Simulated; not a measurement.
## How settings move the results for EuN

```
Eu N
1.0
     0.00000    2.53470    2.53470
     2.53470    0.00000    2.53470
     2.53470    2.53470    0.00000
Eu N
1 1
Direct
  0.00000 0.00000 0.00000
  0.50000 0.50000 0.50000
```

Atom numbers follow the list: Eu1, N2.

The cell is the one relaxed in the Materials Project (mp-20340), not relaxed further here; entries there can be hypothetical.

Where the f shell is localised, expect the real compound to differ from this run without U.

Other magnetic orders may lie lower; this is the state that the run reached.

Spin–orbit coupling is left out, though it moves levels of the heavy atoms by tenths of an eV or more.

Theory: DFT, PBE, PAW with the program's default frozen-core files, scalar-relativistic.

Numerical set-up: a Γ-centred 11×11×11 k mesh, Fermi–Dirac smearing of 0.08 eV, cutoff 420 eV, spin-polarised from start moments Eu1 7, N2 -1 μB. One setting is then changed at a time.

P includes the program's estimate of the Pulay (finite-basis) term, listed apart; without it the pressure would be far more sensitive to the cutoff.

```csv
PAW cutoff (eV),free energy less the base's (meV/atom),P (GPa),Pulay term in P (GPa),moment (μB)
420 (base),0.0,-1.83,0.31,6.000
150,?,-222.27,960.96,0.389
250,1298,4.92,80.29,6.001
300,190,-1.36,?,6.000
350,29.6,-1.91,2.53,6.000
800,-3.9,-1.82,0.01,6.000
```

Problem. Give the missing entry: row "150", column "free energy less the base's (meV/atom)".

Solution. 36421.

Problem. Fill in "Pulay term in P (GPa)" for the row "300".

Solution. 14.26.

Time and hardware: 6 timed runs behind this (inputs of 2 atoms) needed 4.5 to 17 s of wall time each (median 5.8 s), on one thread (processor not recorded). The program was a development build.
